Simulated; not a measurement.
CaSi2 (space group P-3m1) relaxed with several functionals (plane waves to 420 eV, scalar-relativistic PAW, no spin-orbit coupling, symmetry kept). The database cell has 22.25 Å³/atom; its temperature or method isn't stated, so the comparison with it is no error of the functional. No moments.

| functional | conventional cell | V (Å³/atom) | against the database cell (%) | gap on mesh (eV) | largest moment (μB) |
| --- | --- | --- | --- | --- | --- |
| PBE | a = 3.894 Å, b = 3.894 Å, c = 4.929 Å, α = 90.00°, β = 90.00°, γ = 120.00° | 21.57 | -3.0 | 0.00 | 0.00 |
| LDA | a = 3.847 Å, b = 3.847 Å, c = 4.709 Å, α = 90.00°, β = 90.00°, γ = 120.00° | 20.12 | -9.6 | 0.00 | 0.00 |
| PBE+D3(BJ) | a = 3.862 Å, b = 3.862 Å, c = 4.785 Å, α = 90.00°, β = 90.00°, γ = 120.00° | 20.60 | -7.4 | 0.00 | 0.00 |

Time and hardware: 3 of the runs behind this (inputs of 3 atoms) needed 39 to 48 s of wall time each, on one thread of Arm Neoverse V1. The hosts were shared with other jobs. The program was a development build.
